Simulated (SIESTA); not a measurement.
The system is BaF2.

```
Ba F
1.0
     4.45539    0.00000    0.00000
    -2.22770    3.85848    0.00000
     0.00000    0.00000    6.21667
Ba F
2 4
Cartesian
  2.2277 1.2862 4.6625
  0.0000 2.5723 1.5542
  0.0000 2.5723 4.6625
  2.2277 1.2862 1.5542
  0.0000 0.0000 0.0000
  0.0000 0.0000 3.1083
```

The cell comes from a database or a generator and needn't be the stable form of this composition.

Base run:

```yaml
Program: SIESTA 5.4.2
Functional: PBE
Potentials_or_basis: PseudoDojo 0.4 standard (PBE files)
Basis: DZP (energy shift 0.003 Ry; two zetas on semicore shells; d shell added on Ba)
Grid_cutoff: 800 Ry
Energy_shift: 0.003 Ry
k_mesh: 7 × 7 × 5
Occupations: fermi-dirac, width 0.05 eV
Spin: no spin polarisation
```

Its results: band gap on the k mesh 5.79 eV, direct; pressure -0.8 GPa.

Task: The run is repeated on the same cell with these changes: functional from PBE to PBEsol; potentials or basis from PseudoDojo 0.4 standard (PBE files) to PseudoDojo 0.4 standard (PBEsol files). What comes out?

Result: Band gap on the k mesh 5.61 eV, direct; pressure -4.4 GPa.

Caveats: this set's barium file shifts pressures by up to 1 GPa against other sets; spin-orbit coupling is left out, which moves the levels of the heavy elements; the basis of atomic orbitals isn't converged, which shifts pressures, moduli and gaps; an odd mesh through Γ misses points on the zone boundary, where band edges often lie (some runs).

Wall times with 6 atoms in the input: PBEsol band structure, 64 s on one thread of Intel Xeon 6975P-C (Granite Rapids); PBE single point, 91 s on one thread of Arm Neoverse V1. Launch command: `siesta BaF2.fdf > BaF2.out 2>&1`. The times give a sense of scale, and aren't a controlled comparison. The hosts were shared with other jobs.
